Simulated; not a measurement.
**CF₂ on several surfaces: where does it stick?**

Plane-wave DFT, PBE+D3(BJ), scalar-relativistic PAW potentials, cutoff 420 eV, no spin-orbit coupling; no spin polarisation. One CF₂ on the relaxed slab of each surface, relaxed from 2 starts; the lowest end is kept. E_ads counts from the clean slab and the free molecule, negative is bound, no zero-point or thermal terms.

| surface | area per molecule (Å²) | slab thickness (Å) |
| --- | --- | --- |
| Si (Fd-3m)(111), top plane Si closed with Cl | 51 | 3.9 |
| TaN (Fm-3m)(100), top plane TaN | 38 | 4.4 |
| Ta (Im-3m)(110), top plane Ta | 31 | 4.6 |
| Si₃N₄ (P6_3/m)(100), top plane Si closed with OH | 44 | 5.4 |

Question: Order the surfaces by binding, and say what becomes of the molecule.

Answer:
| surface | E_ads (eV) | ends as | lowest atom over the slab (Å) |
| --- | --- | --- | --- |
| Ta (Im-3m)(110), top plane Ta | -5.46 | CF + F | 1.12 |
| TaN (Fm-3m)(100), top plane TaN | -2.66 | one piece | 1.58 |
| Si₃N₄ (P6_3/m)(100), top plane Si closed with OH | -0.38 | one piece | 0.34 |
| Si (Fd-3m)(111), top plane Si closed with Cl | -0.11 | one piece | 2.97 |

Question: What does that mean for selective growth or etching at 500 K?

Answer: Where it stays in one piece the residence time is τ = 10⁻¹³ s × exp(−E_ads/k_BT): TaN (Fm-3m)(100), top plane TaN 10^14 s, Si₃N₄ (P6_3/m)(100), top plane Si closed with OH 10^-9 s, Si (Fd-3m)(111), top plane Si closed with Cl 10^-12 s. Times of over a second mean that it doesn't desorb within a process step: it stays, reacts or is displaced. Where it came apart without a barrier in the relaxation, the energy is that of a reaction, and the way back is recombination. The spread of 5.35 eV between the strongest and the weakest surface is 124 k_BT, which favours Ta (Im-3m)(110), top plane Ta. Selectivity in a process also hangs on barriers, coverage, defects and the groups that really cover the surface; few starts were tried, so lower ends can exist.

Spin-orbit coupling, left out, matters for the members with heavy elements. Slabs are thin, meshes coarse (errors of a tenth or two of an eV), and their faces ideal or simply closed, not reconstructed as in a reactor.

Cost: about 260 core-minutes for the runs cited, on Arm Neoverse V1, Intel Xeon Processor @ 2.70GHz, Intel Xeon Platinum 8259CL (Skylake/Cascade Lake) and other processors (shared hosts).